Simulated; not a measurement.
Crystal: BaTe.

```
Ba Te
1.0
     6.82000    0.00000    0.00000
     0.00000    6.82000    0.00000
     0.00000    0.00000    6.82000
Ba Te
4 4
Direct
  0.00000 0.00000 0.00000
  0.00000 0.50000 0.50000
  0.50000 0.00000 0.50000
  0.50000 0.50000 0.00000
  0.50000 0.00000 0.00000
  0.00000 0.50000 0.00000
  0.00000 0.00000 0.50000
  0.50000 0.50000 0.50000
```

The cell isn't the ideal one: another cell of the same crystal, with 8 atoms.

```yaml
Program: an electronic-structure code
Task: relaxation of cell and atoms
Functional: RPBE
Potentials_or_basis: built-in PAW
Cutoff: "420 eV (not typed: the program's choice for these potentials)"
k_mesh: 4 × 4 × 4
Occupations: tetrahedron
Spin: no spin polarisation
```

At the start: volume 39.65 Å³/atom.

Question: How do energy, volume and symmetry change on relaxing?

Answer: It ends after 4 steps and the volume is 45.98 Å³/atom (+16.0 %); space group Fm-3m (No. 225, to 0.05 Å).

The path:
```csv
step,energy change (eV),largest force (eV/Å),volume (Å³)
1,0.0000,0.0000,317.21
2,-0.7251,0.0000,365.91
3,-0.7262,0.0000,367.83
4,-0.7290,0.0000,367.83
```

Final structure:
```cif
data_structure
_symmetry_space_group_name_H-M 'P 1'
_symmetry_Int_Tables_number 1
_cell_length_a 7.1650
_cell_length_b 7.1650
_cell_length_c 7.1650
_cell_angle_alpha 90.000
_cell_angle_beta 90.000
_cell_angle_gamma 90.000
_cell_volume 367.83
loop_
_atom_site_label
_atom_site_type_symbol
_atom_site_fract_x
_atom_site_fract_y
_atom_site_fract_z
_atom_site_occupancy
Ba1 Ba 0.00000 0.00000 0.00000 1
Ba2 Ba 0.00000 0.50000 0.50000 1
Ba3 Ba 0.50000 0.00000 0.50000 1
Ba4 Ba 0.50000 0.50000 0.00000 1
Te1 Te 0.50000 0.00000 0.00000 1
Te2 Te 0.00000 0.50000 0.00000 1
Te3 Te 0.00000 0.00000 0.50000 1
Te4 Te 0.50000 0.50000 0.50000 1
```

Caveat: the volume moved by over 15 %; the plane-wave basis is chosen anew once the cell has moved, so the energies of steps on either side of that aren't comparable; the PAW data sets come from PBE, with cores solved anew for the run's functional, which leaves a small shift of forces and pressure; with tetrahedron occupations forces and stress needn't match the slope of the energy.

Time and hardware: the RPBE cell relaxation behind this (8 atoms in its input) took 17 s (wall time) on 4 threads of Arm Neoverse V2, with a peak memory of 0.92 GiB. Command: `dft run input.yaml --threads 4 --pin off --max-ram 11264MiB --backend cpu --events-out ev --progress --plain --runs-dir out`. The host was shared with other jobs. The program was a development build.
